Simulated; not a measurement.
Runs of the program on In2Au. Symmetry: Fm-3m, No. 225, cubic system. Conventional cell: a = 6.502 Å, b = 6.502 Å, c = 6.502 Å, α = 90.00°, β = 90.00°, γ = 90.00°. Au (site symmetry m-3m) has 8 In at 2.82 Å as nearest neighbours. Around In (site symmetry -43m) lie 4 Au at 2.82 Å.

```csv
task,level,cutoff (eV),points for each segment of the path,gap on the mesh (eV),pressure (GPa)
single point,HF,420,-,none,9.3
band structure,HSE03,420,4,none,3.5
single point,r2SCAN0,500,-,none,(b)
single point,r2SCAN50,500,-,none,(a)
single point,r2SCANh,500,-,none,2.1
```

Alike in all rows: potentials or basis built-in PAW; no spin polarisation; cell as given; k mesh 4 × 4 × 4; smearing fermi-dirac 0.05 eV; the mesh is coarse, so values aren't converged.

Question: Estimate the missing entries.

Answer: (a) 0.2; (b) 1.4.

Caveats: all runs use coarse meshes; the PAW data sets come from PBE, with cores solved anew for the run's functional, which leaves a small shift of forces and pressure; the thresholds are loose for stress; spin-orbit coupling is left out, which moves the levels of the heavy elements (some runs).

A k mesh can miss the band edges, and the runs leave out spin-orbit coupling on Au, In.

A gap of «none» marks a metal or a gap under the smearing width.

Wall time of the runs with 3 atoms in the input: r2SCANh single point, 11 s; r2SCAN0 single point, 12 s; HF single point, 19 s; r2SCAN50 single point, 22 s; HSE03 band structure, 92 s. They ran on 2 threads of various AMD EPYC and Intel Xeon processors. Each time covers all that its run computed. The hosts were shared, so the times are rough. The program was a development build.
